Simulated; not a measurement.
Al2Pt:

```xyz
3
Lattice="0.0000 2.9550 2.9550 2.9550 0.0000 2.9550 2.9550 2.9550 0.0000" Properties=species:S:1:pos:R:3 pbc="T T T"
Pt    0.0000    0.0000    0.0000
Al    4.4325    4.4325    4.4325
Al    1.4775    1.4775    1.4775
```

Base run:

* Program: an electronic-structure code
* Functional: PBE
* Potentials or basis: all-electron LAPW, scalar-relativistic
* Cutoff: 236 eV (chosen from the basis error)
* Basis error allowed: 0.002 eV/atom
* k mesh: 8 × 8 × 8
* Occupations: fermi-dirac, width 0.05 eV
* Spin: no spin polarisation

Its results: pressure 2.5 GPa.

Problem. After a change of settings the same cell gave: pressure -3.9 GPa. Which change was it?
A. functional from PBE to LDA
B. functional from PBE to PBEsol
C. functional from PBE to r2SCAN

Solution. A.

LDA binds more tightly than PBE, so the same cell stands under less pressure.

Time and hardware: 4 timed runs behind this (inputs of 3 atoms) needed 11 to 13 s of wall time each, on 2 threads of Arm Neoverse V2. The hosts were shared, and the program was a development build.
